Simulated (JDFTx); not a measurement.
Runs of JDFTx 1.7.0 (patched build) on ZnO (zincite). Symmetry: P6_3mc, No. 186, hexagonal system. Conventional cell: a = 3.249 Å, b = 3.249 Å, c = 5.206 Å, α = 90.00°, β = 90.00°, γ = 120.00°. Zn (site symmetry 3m) has 4 O at 1.97 to 1.98 Å as nearest neighbours. O (site symmetry 3m) is surrounded by 4 Zn at 1.97 to 1.98 Å. 

```tsv
task	level	potentials or basis	k mesh	max SCF steps	SCF threshold on the energy	solver of the electrons	further solve for the empty bands	band ratio of the Davidson solver	mesh quality	gap on the mesh (eV)	largest force (eV/Å)
single point	PBE	PseudoDojo-SR-PBE-0.5-standard	9 × 9 × 5	100	1e-09 Ha	scf	yes	-	not flagged	(a)	0.07
single point	PBEsol	PseudoDojo-SR-PBEsol-0.4.1-standard	9 × 9 × 5	100	1e-09 Ha	scf	yes	-	not flagged	0.76	0.06
single point	LDA	PseudoDojo-SR-LDA-0.4.1-standard	9 × 9 × 5	100	1e-09 Ha	scf	yes	-	not flagged	0.79	0.05
single point	PBE	PseudoDojo-SR-PBE-0.5-standard	4 × 4 × 2	100	1e-09 Ha	scf	yes	-	coarse	(b)	0.07
```

Alike in all rows: no spin polarisation; cell as given; cutoff (eV) 1143; smearing fermi-dirac 0.05 eV.

Q: Fill in the values left out.

A: (a) 0.87; (b) 0.86.

Caveats: some runs use coarse meshes; an odd mesh through Γ misses points on the zone boundary, where band edges often lie (some runs).

Not every run made on this cell is shown here.

Wall times with 4 atoms in the input: PBE single point (2 runs), 50 s to 3.5 min each on one thread of Arm Neoverse V1; LDA single point, 2.8 min on one thread of Arm Neoverse V2; PBEsol single point, 3.3 min on one thread of Arm Neoverse V1. Launch command: `jdftx -c 1 -i ZnO.in -o ZnO.out`. This isn't a like-for-like benchmark. The hosts were shared, so the times are rough.
